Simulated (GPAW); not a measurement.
The system is AlRh.

```
CELL_PARAMETERS angstrom
2.97732 0.00000 0.00000
0.00000 2.97732 0.00000
0.00000 0.00000 2.97732
ATOMIC_POSITIONS crystal
Rh 0.50000 0.50000 0.50000
Al 0.00000 0.00000 0.00000
```

The cell comes from a database or a generator and needn't be the stable form of this composition.

```yaml
Program: GPAW 26.7.0
Task: relaxation of cell and atoms
Functional: PBEsol
Dispersion: D3(BJ)+ATM
Potentials_or_basis: PAW data sets generated in the run's folder for this functional
Cutoff: 600 eV
Basis: pw
k_mesh: 9 × 9 × 9
Occupations: fermi-dirac, width 0.05 eV
Spin: no spin polarisation
```

At the start: pressure -4.1 GPa; volume 13.20 Å³/atom.

Task: Where does the relaxation end?

Result: Over 3 steps the energy falls by 3.2 meV/atom and the volume is 12.94 Å³/atom (-1.9 %); space group Pm-3m (No. 221, to 0.05 Å).

Step by step:
```csv
step,energy change (eV),largest force (eV/Å),pressure (GPa),volume (Å³)
1,0.0000,0.0000,-4.07,26.39
2,-0.0039,0.0000,-2.58,26.20
3,-0.0065,0.0000,0.07,25.88
```

Final structure:
```yaml
crystal:
  lattice:
    - [2.95811, 0.00000, 0.00000]
    - [0.00000, 2.95811, 0.00000]
    - [0.00000, 0.00000, 2.95811]
  atoms:
    - { symbol: Rh, position: [0.50000, 0.50000, 0.50000] }
    - { symbol: Al, position: [0.00000, 0.00000, 0.00000] }
```

Caveat: the real-space grid changes only in steps as the cell moves; pairwise dispersion overbinds metals, which lowers pressure and volume.

Timing: the GPAW run behind this (2 atoms in its input) took 42 s of wall time on one thread of Arm Neoverse V1. The host was shared with other jobs, which can slow a run.
